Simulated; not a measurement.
Ba6Ti5VO18: frames of a relaxation, V_Ti, charge +0, atoms relaxed at the host's cell

Level of theory: PBEsol, collinear spin, scalar-relativistic; plane waves to 420 eV (PAW set soft_2), k-mesh 2×2×2 shifted by half a step.

Positions in Å and forces in eV/Å; free energies count from the last frame.

```
30
Lattice="3.950 0.000 -5.677 -3.950 0.000 -5.677 0.000 8.485 -2.839" Properties=species:S:1:pos:R:3:forces:R:3 pbc="T T T" step=1 dE=0.117eV
Ba    0.000    5.657   -5.657   -0.051    0.006   -0.014
Ba    0.000    2.828   -2.818    0.015    0.018   -0.013
Ba    0.000    8.485  -14.173    0.021   -0.027   -0.003
Ba    0.000    5.657  -11.334    0.051    0.006   -0.014
Ba    0.000    2.828   -8.495   -0.015    0.018   -0.013
Ba    0.000    0.000   -5.657   -0.021   -0.027   -0.003
V     1.975    5.657   -8.422    0.000   -0.112    0.105
Ti    1.975    2.828   -5.584    0.000   -0.125    0.062
Ti   -1.975    8.485  -11.261    0.000    0.085    0.037
Ti   -1.975    5.657   -8.422    0.000   -0.019   -0.259
Ti   -1.975    2.828   -5.584    0.000    0.004   -0.167
Ti    1.975    8.485  -11.261    0.000   -0.014   -0.228
O     1.975    7.046   -7.177    0.000   -0.702   -0.588
O     1.975    4.218   -4.338    0.000    0.004   -0.035
O    -1.975    1.389   -7.177    0.000   -0.016    0.018
O    -1.975    7.046   -7.177    0.000    0.119    0.142
O    -1.975    4.218   -4.338    0.000    0.368    0.424
O     1.975    1.389   -7.177    0.000    0.066    0.044
O     1.975    4.268   -7.177    0.000    0.796   -0.669
O     1.975    1.439   -4.338    0.000   -0.006    0.001
O    -1.975    7.096  -10.015    0.000   -0.016   -0.026
O    -1.975    4.268   -7.177    0.000   -0.098    0.121
O    -1.975    1.439   -4.338    0.000   -0.021    0.056
O     1.975    7.096  -10.015    0.000   -0.397    0.452
O     0.000    5.657   -8.584    0.594    0.030    0.252
O     0.000    2.828   -5.746    0.028   -0.005    0.009
O     0.000    8.485   -5.746    0.015    0.018    0.025
O     0.000    5.657   -2.907   -0.594    0.030    0.252
O     0.000    2.828  -11.423   -0.028   -0.005    0.009
O     0.000    8.485  -11.423   -0.015    0.018    0.025
```

```
30
Lattice="3.950 0.000 -5.677 -3.950 0.000 -5.677 0.000 8.485 -2.839" Properties=species:S:1:pos:R:3:forces:R:3 pbc="T T T" step=3 dE=0.018eV
Ba    0.001    5.657   -5.667   -0.055   -0.003   -0.022
Ba    0.004    2.832   -2.819   -0.006    0.028   -0.005
Ba    0.005    8.479  -14.174    0.007   -0.016    0.007
Ba   -0.001    5.657  -11.344    0.055   -0.003   -0.022
Ba   -0.004    2.832   -8.497    0.006    0.028   -0.005
Ba   -0.005   -0.006   -5.658   -0.007   -0.016    0.007
V     1.975    5.657   -8.444    0.000    0.054    0.056
Ti    1.975    2.828   -5.595    0.000   -0.192    0.087
Ti   -1.975    8.483  -11.269    0.000    0.201    0.134
Ti   -1.975    5.656   -8.431    0.000    0.021   -0.080
Ti   -1.975    2.838   -5.577    0.000    0.079   -0.132
Ti    1.975    8.475  -11.256    0.000   -0.154   -0.216
O     1.975    7.013   -7.218    0.000    0.021   -0.036
O     1.975    4.219   -4.348    0.000    0.092    0.038
O    -1.975    1.381   -7.173    0.000   -0.041   -0.055
O    -1.975    7.048   -7.167    0.000    0.124    0.057
O    -1.975    4.245   -4.317    0.000    0.013    0.023
O     1.975    1.389   -7.178    0.000    0.091    0.084
O     1.975    4.304   -7.222    0.000   -0.072    0.009
O     1.975    1.440   -4.344    0.000   -0.030   -0.009
O    -1.975    7.090  -10.026    0.000   -0.085    0.026
O    -1.975    4.266   -7.169    0.000   -0.124    0.060
O    -1.975    1.446   -4.330    0.000    0.003    0.020
O     1.975    7.068   -9.995    0.000    0.040    0.010
O     0.023    5.661   -8.538   -0.097   -0.036   -0.048
O    -0.001    2.834   -5.742    0.047    0.004    0.015
O     0.000    8.480   -5.741    0.028    0.001    0.016
O    -0.023    5.661   -2.861    0.097   -0.036   -0.048
O     0.001    2.834  -11.420   -0.047    0.004    0.015
O     0.000    8.480  -11.419   -0.028    0.001    0.016
```

```
30
Lattice="3.950 0.000 -5.677 -3.950 0.000 -5.677 0.000 8.485 -2.839" Properties=species:S:1:pos:R:3:forces:R:3 pbc="T T T" step=8 dE=0.000eV
Ba   -0.001    5.655   -5.674   -0.001    0.003    0.001
Ba   -0.009    2.838   -2.820    0.006   -0.001    0.000
Ba    0.002    8.474  -14.175    0.008    0.008   -0.006
Ba    0.001    5.655  -11.351    0.001    0.003    0.001
Ba    0.009    2.838   -8.497   -0.006   -0.001    0.000
Ba   -0.002   -0.011   -5.659   -0.008    0.008   -0.006
V     1.975    5.664   -8.441    0.000   -0.023    0.009
Ti    1.975    2.798   -5.589    0.000   -0.002    0.021
Ti   -1.975    8.502  -11.252    0.000   -0.006    0.010
Ti   -1.975    5.648   -8.455    0.000    0.002   -0.006
Ti   -1.975    2.853   -5.588    0.000    0.010    0.000
Ti    1.975    8.465  -11.282    0.000   -0.016    0.009
O     1.975    7.013   -7.228    0.000   -0.005   -0.019
O     1.975    4.224   -4.340    0.000   -0.002   -0.005
O    -1.975    1.382   -7.167    0.000    0.013    0.004
O    -1.975    7.062   -7.162    0.000    0.001    0.008
O    -1.975    4.252   -4.323    0.000   -0.006    0.005
O     1.975    1.396   -7.164    0.000   -0.006   -0.011
O     1.975    4.307   -7.228    0.000   -0.001   -0.015
O     1.975    1.429   -4.330    0.000    0.008   -0.005
O    -1.975    7.082  -10.019    0.000   -0.001    0.004
O    -1.975    4.252   -7.164    0.000    0.010    0.000
O    -1.975    1.452   -4.327    0.000   -0.005    0.000
O     1.975    7.075   -9.998    0.000    0.011   -0.015
O     0.015    5.658   -8.546    0.001   -0.003    0.007
O     0.005    2.832   -5.733    0.000    0.002   -0.003
O     0.006    8.483   -5.735   -0.010    0.001    0.003
O    -0.015    5.658   -2.868   -0.001   -0.003    0.007
O    -0.005    2.832  -11.411    0.000    0.002   -0.003
O    -0.006    8.483  -11.412    0.010    0.001    0.003
```

Caveats: a carrier lies in a band of the host or at its edge, so the energy may hold band filling.

Run times: 5 timed runs behind this took 4.2 s to 1.9 min of wall time each (median 21 s), on 8 threads of Arm Neoverse V1. Among them: PBEsol single point (30 atoms), 4.2 s; PBEsol cell relaxation (5 atoms), 21 s; PBEsol phonon run, 39 s; PBEsol relaxation (30 atoms), 1.9 min. Launch command: `dft run input.yaml --threads 8 --pin off --max-ram 16384MiB --backend cpu --events-out ev --progress --plain --runs-dir out`. Each time covers all that its run computed. The machines were shared, so the times are rough. The program was a development build.
